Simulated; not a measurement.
Relaxed structure of CHF3 on the (111) surface of ZrO₂, one molecule per 44.8 Å² (the molecule's atoms stand last):

```xyz
41
Lattice="7.1949 0.0000 0.0000 -3.5975 6.2310 0.0000 0.0000 0.0000 27.5590" Properties=species:S:1:pos:R:3 pbc="T T T"
O     1.7987    3.1155    8.0000
O     3.5975    0.0000    8.0000
O    -1.7987    3.1155    8.0000
O     0.0000    0.0000    8.0000
Zr    1.7987    1.0385    8.7343
Zr    0.0000    4.1540    8.7343
Zr    5.3962    1.0385    8.7343
Zr    3.5975    4.1540    8.7343
O     3.5975    2.0770    9.4687
O     1.7987    5.1925    9.4687
O     0.0000    2.0770    9.4687
O    -1.7987    5.1925    9.4687
O     3.5975    4.1540   10.9373
O     5.3962    1.0385   10.9373
O     0.0000    4.1540   10.9373
O     1.7987    1.0385   10.9373
Zr    3.5974    2.0815   11.6661
Zr    1.8004    5.1896   11.6706
Zr   -0.0001    2.0733   11.6500
Zr   -1.8002    5.1898   11.6720
O    -1.8349    3.1226   12.4143
O     0.0008   -0.0365   12.4482
O     1.8342    3.1211   12.4146
O     3.5978    0.0225   12.3784
O    -1.7046    5.1930   13.8480
O    -0.0017    2.1068   13.7568
O     1.7058    5.1927   13.8455
O     3.5984    2.0264   13.8778
Zr   -1.7598    3.1088   14.5718
Zr    0.0027    0.0053   14.6048
Zr    1.7579    3.1054   14.5719
Zr    3.6032    0.0259   14.5421
O     0.0010    4.0280   15.4474
O     1.7075    1.0596   15.3630
O     3.5952    4.1875   15.3097
O     5.4858    1.0569   15.3641
F     3.5876   -0.8051   19.4861
C     3.1790   -1.0015   18.2214
F     3.6631    0.0347   17.4666
F     1.8325   -0.9445   18.1833
H     3.5435   -1.9493   17.8070
```

Computed with DFT PBE+D3(BJ), scalar-relativistic, plane waves, PAW. Cutoff 420 eV; k points 3×3×1 on the computed 41-atom cell (Γ-centred); Gaussian smearing, width 0.05 eV; no spin polarisation. The cell repeats along c with a dipole correction in the vacuum.

The slab and the molecular layer are also computed alone at these places.

Problem. How does the adsorption energy per molecule split into interaction and deformation?

Solution. E_ads = -0.261 eV: interaction of the rigid parts -0.289 eV, deformation of the slab +0.031 eV, deformation of the molecule with its lateral interactions -0.003 eV.

Problem. How much charge moves across the plane at z = 16.46 Å, midway between slab and molecule?

Solution. About 0.02 electrons a cell move down to the slab; half the integral of |Δρ| is 0.10 e.

The reference crystal is the fluorite-type form of ZrO2, which isn't its usual structure.

Wall-clock times, where recorded: PBE+D3(BJ) cell relaxation (3 atoms), 1.8 s on 4 threads; PBE+D3(BJ) single point (3 runs, 5 to 41 atoms), 2.3 to 34 s each on 8 threads; PBE+D3(BJ) relaxation (4 runs, 5 to 41 atoms), 15 s to 11 min each on 4 to 8 threads. They ran on various Arm Neoverse and Intel Xeon processors. Launch command of the longest: `dft run input.yaml --threads 8 --pin off --max-ram 20480MiB --backend cpu --events-out ev --progress --plain --runs-dir out`. The times give a sense of scale, and aren't a controlled comparison. The hosts were shared with other jobs. The program was a development build.
